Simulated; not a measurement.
InP: the effect of functional

InP:

```
In P
1.0
     0.00000    2.91083    2.91083
     2.91083    0.00000    2.91083
     2.91083    2.91083    0.00000
In P
1 1
Direct
  0.00000 0.00000 0.00000
  0.75000 0.75000 0.75000
```

The cell isn't the ideal one: volume scaled by 0.98.

Alike in all runs:

| Item | Value |
| --- | --- |
| Program | unnamed code |
| Task | single point |
| Potentials or basis | all-electron LAPW, scalar-relativistic |
| Basis error allowed | 0.001 eV/atom |
| k mesh | 8 × 8 × 8 |
| Occupations | fermi-dirac, width 0.05 eV |
| Spin | no spin polarisation |

```tsv
functional	cutoff	gap on the mesh (eV)	pressure (GPa)
LDA	250 eV (chosen from the basis error)	0.59	0.2
PBEsol	249 eV (chosen from the basis error)	?	?
r2SCAN	249 eV (chosen from the basis error)	1.28	3.3
```

Question: What does the run with functional PBEsol give?

Answer: gap on the mesh 0.72 eV; pressure 2.1 GPa.

Caveats: spin-orbit coupling is left out, which moves the levels of the heavy elements.

Wall times with 2 atoms in the input: LDA single point, 18 s; PBEsol single point, 19 s; r2SCAN single point, 23 s. They ran on one thread of Arm Neoverse N1. The times give a sense of scale, and aren't a controlled comparison. The hosts were shared, so the times are rough. The program was a development build.
